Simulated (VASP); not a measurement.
# What a higher cutoff (eV) costs: molecular dynamics at constant energy

VASP 6.6.1. In each row only this setting changes. Both runs of a row used the same kind of processor and as many cores (4) on a shared host; rows can differ in both.

| Material | Functional | Atoms | Cutoff (eV), loosest | Time (s) | Cutoff (eV), tightest | Time (s) | Ratio |
|---|---|---|---|---|---|---|---|
| AgBr (Fm-3m) | LDA | 8 | 190 | 18 | 370 | 26 | 1.5 |
| NaCl (Fm-3m) | PBE | 8 | 200 | 24 | 380 | 38 | 1.6 |
| KBr (Fm-3m) | LDA | 8 | 170 | 34 | 320 | 50 | 1.5 |
| CaSe (Fm-3m) | PBEsol | 8 | 160 | 28 | 310 | 61 | 2.2 |
| GaN (F-43m) | PBE | 8 | 300 | 43 | 580 | 61 | 1.4 |
| AgCl (Fm-3m) | PBE | 8 | 200 | 47 | 380 | 77 | 1.6 |
| Ge (Fd-3m) | PBE | 24 | 150 | 80 | 290 | 109 | 1.4 |

The tightest run takes 1.4 to 2.2 times as long as the loosest, 1.5 times in the median. These times include fixed costs, such as the start and steps that the setting doesn't touch.
